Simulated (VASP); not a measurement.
# Settings for MgH₂: refit of a machine-learned force field

MgH₂, Pnma (no. 62), 72 atoms in the cell. PBE, machine-learned force field (refit); PAW potentials Mg, H (PBE set). VASP 6.6.1.

Wanted: force error on test frames within 10 %.

Atoms in the training cell: 72; Temperature the field is meant for (K): 300.

The series start from ML_W1: 0.1; ML_AFILT2: 0.002; ML_RCUT1: 8; ML_LMAX2: 3; ML_EPS_LOW: 1e-11; ML_RDES_SPARSDES: off. Each series keeps the choices made before it, and each single choice may use up half of a tolerance.

## ML_W1

| ML_W1 | Force error on test frames (meV/Å) | Time for an MD step (ms) |
|---|---|---|
| 0.1 | 18.93 | 29 |
| 0 | 19.95 | 15 |
| 0.3 | 18.77 | 17 |
| 0.6 | 18.7 | 17 |
| 1 | 55.18 | 4.2 |

Chosen: 0.6, the value with the lowest error.

## ML_AFILT2

| ML_AFILT2 | Force error on test frames (meV/Å) | Time for an MD step (ms) |
|---|---|---|
| 0.002 | 18.7 | 17 |
| 0.0005 | 18.69 | 22 |
| 0.01 | 18.66 | 17 |
| 0.05 | 19.83 | 23 |

Chosen: 0.01.

## ML_RCUT1

| ML_RCUT1 | Force error on test frames (meV/Å) | Time for an MD step (ms) |
|---|---|---|
| 8 | 18.66 | 17 |
| 4 | 19.56 | 13 |
| 5 | 19.43 | 12 |
| 6 | 18.8 | 16 |
| 7 | 18.74 | 20 |

Chosen: 8.

## ML_LMAX2

| ML_LMAX2 | Force error on test frames (meV/Å) | Time for an MD step (ms) |
|---|---|---|
| 1 | 23.77 | 10 |
| 2 | 19.5 | 11 |
| 3 | 18.66 | 17 |
| 4 | 18.66 | 26 |
| 6 (reference) | 18.67 | 41 |

Chosen: 2, the loosest value from which every tighter one stays within half of the tolerance.

## ML_EPS_LOW

| ML_EPS_LOW | Force error on test frames (meV/Å) | Time for an MD step (ms) |
|---|---|---|
| 1e-5 | 64.58 | 16 |
| 1e-7 | 28.87 | 15 |
| 1e-9 | 20.65 | 15 |
| 1e-11 | 19.5 | 11 |
| 1e-13 (reference) | 19.5 | 11 |

Chosen: 1e-11.

## ML_RDES_SPARSDES

| ML_RDES_SPARSDES | Force error on test frames (meV/Å) | Time for an MD step (ms) |
|---|---|---|
| off | 19.5 | 11 |
| 0.7 | 20.78 | 10 |
| 0.5 | 21.65 | 10 |
| 0.3 | 30.62 | 9.6 |
| 0.1 | 55.05 | 7.6 |

Chosen: off; no other choice that stays within half of the tolerance saves 30 % of the time.

## All choices together

| Input | Force error on test frames (meV/Å) |
|---|---|
| Bayesian refit, no fast mode (naive) | 19.72 |
| chosen settings | 19.5 |
| reference settings throughout | 18.67 |

The tolerance is met.

## The input

INCAR.step1:
```
ML_LMLFF = T ; ML_MODE = refit
LWAVE = F ; LCHARG = F
ML_W1 = 0.6 ; ML_AFILT2 = 0.01
ML_RCUT1 = 8.0 ; ML_LMAX2 = 2
ML_EPS_LOW = 1E-11
```

INCAR.step2:
```
ML_LMLFF = T ; ML_MODE = run
LWAVE = F ; LCHARG = F
IBRION = 11 ; ISIF = 2
NSW = 14 ; ISYM = 0
ML_IERR = 1 ; ML_OUTPUT_MODE = 1
```

INCAR.step3:
```
ML_LMLFF = T ; ML_MODE = run
LWAVE = F ; LCHARG = F
IBRION = 0 ; NSW = 300
POTIM = 0.5 ; TEBEG = 300
TEEND = 300 ; ISYM = 0
MDALGO = 3 ; LANGEVIN_GAMMA = 10 10
ISIF = 2 ; RANDOM_SEED = 955042 0 0
ML_OUTBLOCK = 10 ; NBLOCK = 300
ML_IERR = 50
```

KPOINTS:
```
k-points
0
Gamma
  1 1 1
```

POSCAR.step1:
```
MgH2
1.0
    5.3007680000      3.1133290000      0.0000000000
   -5.3007680000      6.2266580000      0.0000000000
    0.0000000000      0.0000000000     11.9935900000
Mg H
24 48
Direct
    0.7510106667      0.9994946667      0.4483705000
    0.7510106667      0.9994946667      0.9483705000
    0.0843440000      0.3328280000      0.4483705000
    0.0843440000      0.3328280000      0.9483705000
    0.4176773333      0.6661613333      0.4483705000
    0.4176773333      0.6661613333      0.9483705000
    0.2489893333      0.0005053333      0.0516295000
    0.2489893333      0.0005053333      0.5516295000
    0.5823226667      0.3338386667      0.0516295000
    0.5823226667      0.3338386667      0.5516295000
    0.9156560000      0.6671720000      0.0516295000
    0.9156560000      0.6671720000      0.5516295000
    0.4176773333      0.1661613333      0.3016295000
    0.4176773333      0.1661613333      0.8016295000
    0.7510106667      0.4994946667      0.3016295000
    0.7510106667      0.4994946667      0.8016295000
    0.0843440000      0.8328280000      0.3016295000
    0.0843440000      0.8328280000      0.8016295000
    0.5823226667      0.8338386667      0.1983705000
    0.5823226667      0.8338386667      0.6983705000
    0.9156560000      0.1671720000      0.1983705000
    0.9156560000      0.1671720000      0.6983705000
    0.2489893333      0.5005053333      0.1983705000
    0.2489893333      0.5005053333      0.6983705000
    0.6572646667      0.7963676667      0.0373280000
    0.6572646667      0.7963676667      0.5373280000
    0.9905980000      0.1297010000      0.0373280000
    0.9905980000      0.1297010000      0.5373280000
    0.3239313333      0.4630343333      0.0373280000
    0.3239313333      0.4630343333      0.5373280000
    0.3427353333      0.2036323333      0.4626720000
    0.3427353333      0.2036323333      0.9626720000
    0.6760686667      0.5369656667      0.4626720000
    0.6760686667      0.5369656667      0.9626720000
    0.0094020000      0.8702990000      0.4626720000
    0.0094020000      0.8702990000      0.9626720000
    0.3239313333      0.9630343333      0.2126720000
    0.3239313333      0.9630343333      0.7126720000
    0.6572646667      0.2963676667      0.2126720000
    0.6572646667      0.2963676667      0.7126720000
    0.9905980000      0.6297010000      0.2126720000
    0.9905980000      0.6297010000      0.7126720000
    0.6760686667      0.0369656667      0.2873280000
    0.6760686667      0.0369656667      0.7873280000
    0.0094020000      0.3702990000      0.2873280000
    0.0094020000      0.3702990000      0.7873280000
    0.3427353333      0.7036323333      0.2873280000
    0.3427353333      0.7036323333      0.7873280000
    0.2650706667      0.2424646667      0.1665440000
    0.2650706667      0.2424646667      0.6665440000
    0.5984040000      0.5757980000      0.1665440000
    0.5984040000      0.5757980000      0.6665440000
    0.9317373333      0.9091313333      0.1665440000
    0.9317373333      0.9091313333      0.6665440000
    0.7349293333      0.7575353333      0.3334560000
    0.7349293333      0.7575353333      0.8334560000
    0.0682626667      0.0908686667      0.3334560000
    0.0682626667      0.0908686667      0.8334560000
    0.4015960000      0.4242020000      0.3334560000
    0.4015960000      0.4242020000      0.8334560000
    0.5984040000      0.0757980000      0.0834560000
    0.5984040000      0.0757980000      0.5834560000
    0.9317373333      0.4091313333      0.0834560000
    0.9317373333      0.4091313333      0.5834560000
    0.2650706667      0.7424646667      0.0834560000
    0.2650706667      0.7424646667      0.5834560000
    0.4015960000      0.9242020000      0.4165440000
    0.4015960000      0.9242020000      0.9165440000
    0.7349293333      0.2575353333      0.4165440000
    0.7349293333      0.2575353333      0.9165440000
    0.0682626667      0.5908686667      0.4165440000
    0.0682626667      0.5908686667      0.9165440000
```

POSCAR.step2:
```
MgH2
1.0
    5.332078000000      3.131719000000      0.000000000000
   -5.332078000000      6.263437000000      0.000000000000
    0.000000000000      0.000000000000     12.064433000000
Mg H
24 48
Direct
    0.733430840000      0.969072630000      0.455807240000
    0.759026220000      1.012360670000      0.925673310000
    0.070820600000      0.292553060000      0.460381850000
    0.074799240000      0.330059260000      0.954846980000
    0.399720320000      0.633665630000      0.456892550000
    0.430991390000      0.676210900000      0.949547750000
    0.280688150000      0.000406800000      0.051274220000
    0.255306190000     -0.019474680000      0.558497960000
    0.587935620000      0.324155190000      0.063157170000
    0.595259700000      0.311204660000      0.547859280000
    0.925514930000      0.675426630000      0.046632270000
    0.917332820000      0.633513980000      0.540101900000
    0.432233860000      0.143843390000      0.301323960000
    0.440805470000      0.183081510000      0.799691720000
    0.756386030000      0.481406620000      0.294016060000
    0.749806040000      0.512305740000      0.805030770000
    0.088153740000      0.831293490000      0.309246610000
    0.086091140000      0.828448980000      0.794413830000
    0.601143890000      0.814325550000      0.212050320000
    0.599534720000      0.821791720000      0.692950680000
    0.903445440000      0.133778930000      0.203517380000
    0.944333330000      0.182483620000      0.700699600000
    0.253975860000      0.519723530000      0.195017140000
    0.281528460000      0.506457800000      0.715883400000
    0.704676610000      0.836683470000      0.046152440000
    0.645014820000      0.784810520000      0.539704100000
    0.938174050000      0.129449910000      0.043071310000
    0.983476580000      0.077467250000      0.541190660000
    0.317115800000      0.454706970000      0.039409400000
    0.348442740000      0.463312810000      0.566075160000
    0.340935400000      0.219489990000      0.457796420000
    0.352096590000      0.200512950000      0.958948730000
    0.677950670000      0.518365660000      0.467405950000
    0.681295670000      0.555159210000      0.975578470000
    0.007596670000      0.848177520000      0.467218510000
    0.057310950000      0.877061600000      0.964749310000
    0.315226390000      0.947034630000      0.216696840000
    0.336148910000      0.954952020000      0.715029550000
    0.699885240000      0.283202460000      0.212531710000
    0.667848340000      0.294953030000      0.707127770000
    1.008323910000      0.643771280000      0.223712380000
    1.006614500000      0.626856550000      0.703937170000
    0.674588090000      0.007770080000      0.305689460000
    0.694817190000      0.039611140000      0.776774910000
    0.041373670000      0.333076280000      0.280968950000
    0.046016620000      0.364326200000      0.797820770000
    0.354398060000      0.698563840000      0.308998100000
    0.367621330000      0.704113620000      0.797325650000
    0.310815250000      0.234218140000      0.168605510000
    0.242694440000      0.200397020000      0.669363110000
    0.648751190000      0.589979410000      0.164457740000
    0.595729500000      0.588622190000      0.674766830000
    0.910055290000      0.903457610000      0.169701320000
    0.939607620000      0.875917180000      0.658786010000
    0.789427700000      0.723310400000      0.338821830000
    0.733554380000      0.751504070000      0.837614300000
    0.057572340000      0.066869450000      0.333416180000
    0.076113300000      0.085608620000      0.854151040000
    0.439178980000      0.409882990000      0.299582880000
    0.433054830000      0.426586080000      0.841701380000
    0.602148110000      0.099127180000      0.091783840000
    0.567972090000      0.081651290000      0.570102260000
    0.919366550000      0.443030180000      0.084074910000
    0.949615860000      0.364232750000      0.581400550000
    0.246521550000      0.723347940000      0.082969490000
    0.265725340000      0.735961490000      0.580410880000
    0.395048750000      0.933714140000      0.429992510000
    0.461202990000      0.940144750000      0.909421340000
    0.743505420000      0.231629630000      0.420237410000
    0.756965000000      0.275263630000      0.891468840000
    0.061980510000      0.541366620000      0.433976870000
    0.075833400000      0.618724220000      0.906805660000
```

POSCAR.step3:
```
MgH2
1.0
   10.664156586751      6.263437290988      0.000000000000
  -10.664156586751     12.526874581975      0.000000000000
    0.000000000000      0.000000000000     12.064433096987
Mg H
96 192
Direct
    0.375510000000      0.499750000000      0.448370000000
    0.375510000000      0.999750000000      0.448370000000
    0.875510000000      0.499750000000      0.448370000000
    0.875510000000      0.999750000000      0.448370000000
    0.375510000000      0.499750000000      0.948370000000
    0.375510000000      0.999750000000      0.948370000000
    0.875510000000      0.499750000000      0.948370000000
    0.875510000000      0.999750000000      0.948370000000
    0.042170000000      0.166410000000      0.448370000000
    0.042170000000      0.666410000000      0.448370000000
    0.542170000000      0.166410000000      0.448370000000
    0.542170000000      0.666410000000      0.448370000000
    0.042170000000      0.166410000000      0.948370000000
    0.042170000000      0.666410000000      0.948370000000
    0.542170000000      0.166410000000      0.948370000000
    0.542170000000      0.666410000000      0.948370000000
    0.208840000000      0.333080000000      0.448370000000
    0.208840000000      0.833080000000      0.448370000000
    0.708840000000      0.333080000000      0.448370000000
    0.708840000000      0.833080000000      0.448370000000
    0.208840000000      0.333080000000      0.948370000000
    0.208840000000      0.833080000000      0.948370000000
    0.708840000000      0.333080000000      0.948370000000
    0.708840000000      0.833080000000      0.948370000000
    0.124490000000      0.000250000000      0.051630000000
    0.124490000000      0.500250000000      0.051630000000
    0.624490000000      0.000250000000      0.051630000000
    0.624490000000      0.500250000000      0.051630000000
    0.124490000000      0.000250000000      0.551630000000
    0.124490000000      0.500250000000      0.551630000000
    0.624490000000      0.000250000000      0.551630000000
    0.624490000000      0.500250000000      0.551630000000
    0.291160000000      0.166920000000      0.051630000000
    0.291160000000      0.666920000000      0.051630000000
    0.791160000000      0.166920000000      0.051630000000
    0.791160000000      0.666920000000      0.051630000000
    0.291160000000      0.166920000000      0.551630000000
    0.291160000000      0.666920000000      0.551630000000
    0.791160000000      0.166920000000      0.551630000000
    0.791160000000      0.666920000000      0.551630000000
    0.457830000000      0.333590000000      0.051630000000
    0.457830000000      0.833590000000      0.051630000000
    0.957830000000      0.333590000000      0.051630000000
    0.957830000000      0.833590000000      0.051630000000
    0.457830000000      0.333590000000      0.551630000000
    0.457830000000      0.833590000000      0.551630000000
    0.957830000000      0.333590000000      0.551630000000
    0.957830000000      0.833590000000      0.551630000000
    0.208840000000      0.083080000000      0.301630000000
    0.208840000000      0.583080000000      0.301630000000
    0.708840000000      0.083080000000      0.301630000000
    0.708840000000      0.583080000000      0.301630000000
    0.208840000000      0.083080000000      0.801630000000
    0.208840000000      0.583080000000      0.801630000000
    0.708840000000      0.083080000000      0.801630000000
    0.708840000000      0.583080000000      0.801630000000
    0.375510000000      0.249750000000      0.301630000000
    0.375510000000      0.749750000000      0.301630000000
    0.875510000000      0.249750000000      0.301630000000
    0.875510000000      0.749750000000      0.301630000000
    0.375510000000      0.249750000000      0.801630000000
[... 180 lines left out ...]
    0.299200000000      0.537900000000      0.083460000000
    0.799200000000      0.037900000000      0.083460000000
    0.799200000000      0.537900000000      0.083460000000
    0.299200000000      0.037900000000      0.583460000000
    0.299200000000      0.537900000000      0.583460000000
    0.799200000000      0.037900000000      0.583460000000
    0.799200000000      0.537900000000      0.583460000000
    0.465870000000      0.204570000000      0.083460000000
    0.465870000000      0.704570000000      0.083460000000
    0.965870000000      0.204570000000      0.083460000000
    0.965870000000      0.704570000000      0.083460000000
    0.465870000000      0.204570000000      0.583460000000
    0.465870000000      0.704570000000      0.583460000000
    0.965870000000      0.204570000000      0.583460000000
    0.965870000000      0.704570000000      0.583460000000
    0.132540000000      0.371230000000      0.083460000000
    0.132540000000      0.871230000000      0.083460000000
    0.632540000000      0.371230000000      0.083460000000
    0.632540000000      0.871230000000      0.083460000000
    0.132540000000      0.371230000000      0.583460000000
    0.132540000000      0.871230000000      0.583460000000
    0.632540000000      0.371230000000      0.583460000000
    0.632540000000      0.871230000000      0.583460000000
    0.200800000000      0.462100000000      0.416540000000
    0.200800000000      0.962100000000      0.416540000000
    0.700800000000      0.462100000000      0.416540000000
    0.700800000000      0.962100000000      0.416540000000
    0.200800000000      0.462100000000      0.916540000000
    0.200800000000      0.962100000000      0.916540000000
    0.700800000000      0.462100000000      0.916540000000
    0.700800000000      0.962100000000      0.916540000000
    0.367460000000      0.128770000000      0.416540000000
    0.367460000000      0.628770000000      0.416540000000
    0.867460000000      0.128770000000      0.416540000000
    0.867460000000      0.628770000000      0.416540000000
    0.367460000000      0.128770000000      0.916540000000
    0.367460000000      0.628770000000      0.916540000000
    0.867460000000      0.128770000000      0.916540000000
    0.867460000000      0.628770000000      0.916540000000
    0.034130000000      0.295430000000      0.416540000000
    0.034130000000      0.795430000000      0.416540000000
    0.534130000000      0.295430000000      0.416540000000
    0.534130000000      0.795430000000      0.416540000000
    0.034130000000      0.295430000000      0.916540000000
    0.034130000000      0.795430000000      0.916540000000
    0.534130000000      0.295430000000      0.916540000000
    0.534130000000      0.795430000000      0.916540000000
```

1 further input file isn't shown.

Commands (each step's output is kept before the next begins):
```
cat potpaw_PBE.64/Mg/POTCAR potpaw_PBE.64/H/POTCAR > POTCAR
cp ../ML_AB.train ML_AB
cp INCAR.step1 INCAR
cp POSCAR.step1 POSCAR
mpirun -np 4 vasp_gam > vasp.out
cp ML_FFN ML_FF
# POSCAR.test: 13 further structures after the one in POSCAR, taken evenly from XDATCAR of a force-field run
cp INCAR.step2 INCAR
cp POSCAR.step2 POSCAR
mpirun -np 4 vasp_gam < POSCAR.test > vasp.out
cp INCAR.step3 INCAR
cp POSCAR.step3 POSCAR
mpirun -np 4 vasp_gam > vasp.out
```

Limits: The settings are judged on half of the 14 test frames, all at one temperature; the other half is kept to check the outcome.

The chosen input took VASP 6.6.1 82 s on 4 cores (Intel Xeon 6975P-C (Granite Rapids)), a shared host.

## An input that fails: room for too few structures

VASP's message: ML_MCONF is smaller than the number of structures in the ML_AB file (221), please increase ML_MCONF.

Changes against the starting input:
```
+ ML_MCONF = 5
```
